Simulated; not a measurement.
Space group Pnnm (No. 58). a = 5.150 Å, b = 6.275 Å, c = 3.831 Å, α = 90.00°, β = 90.00°, γ = 90.00°
| atom | site | symmetry | x | y | z |
| --- | --- | --- | --- | --- | --- |
| Ni | 2a | ..2/m | 0.0000 | 0.0000 | 0.0000 |
| Sb | 4g | ..m | 0.2207 | 0.3578 | 0.0000 |

Equation of state of this NiSb$_{2}$ structure (not necessarily the ground state), with shape and atoms relaxed at each volume where symmetry leaves them free. It has no gap at any of these volumes. Level of theory: DFT PBEsol, scalar-relativistic, plane waves, PAW.

Plane waves to 420 eV, a k mesh through Γ of 8×6×10 on the computed 6-atom cell and Gaussian smearing (0.10 eV); no spin polarisation.

| V (Å³/atom) | E − E(largest V) (meV/atom) | P (GPa) |
| --- | --- | --- |
| 19.399 | 5.23 | 7.17 |
| 20.018 | -14.67 | 3.28 |
| 20.637 | -20.79 | 0.00 |
| 21.257 | -15.29 | -2.75 |
| 21.876 | 0.00 | -5.07 |

Problem. Fit a third-order Birch–Murnaghan equation to E(V).

Solution. V0 = 20.64 Å³/atom, B0 = 100 GPa, B0' = 4.7.

Spin-orbit coupling is left out, which matters for the bands of heavy elements. Spin polarisation was left out, and a magnetic state may lie lower.

Wall time of the runs with 6 atoms in the input, where recorded: PBEsol fixed-volume relaxation (4 runs), 3.7 to 4.2 min each; PBEsol cell relaxation, 6.7 min. They ran on one thread of Arm Neoverse V1. Each time covers all that its run computed. The hosts were shared with other jobs. The program was a development build.
